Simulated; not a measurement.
The system is PbS.

```xyz
2
Lattice="2.1127 1.2197 3.4519 -2.1127 1.2197 3.4519 0.0000 -2.4395 3.4519" Properties=species:S:1:pos:R:3 pbc="T T T"
Pb    0.0000    0.0000   10.1545
S     0.0000    0.0000    4.9193
```

The cell is a database's computed one.

Program: an electronic-structure code. Alike in all runs: task band structure; potentials or basis all-electron LAPW, scalar-relativistic; no spin polarisation; cell as given; k mesh 8 × 8 × 8; cutoff (eV) 179; smearing fermi-dirac 0.05 eV; basis error allowed 0.001 eV/atom.

**Question.** Order these runs on this cell by their pressure, lowest first.
A. level LDA
B. level r2SCAN
C. level PBEsol

**Answer.** A (-3.7 GPa), C (-2.0 GPa), B (0.0 GPa).

Runs at the PBE level aren't shown here.

Time and hardware: 3 timed runs behind this (inputs of 2 atoms) needed 16 to 21 s of wall time each, on one thread of Intel Xeon Platinum 8488C (Sapphire Rapids). The hosts were shared, and the program was a development build.
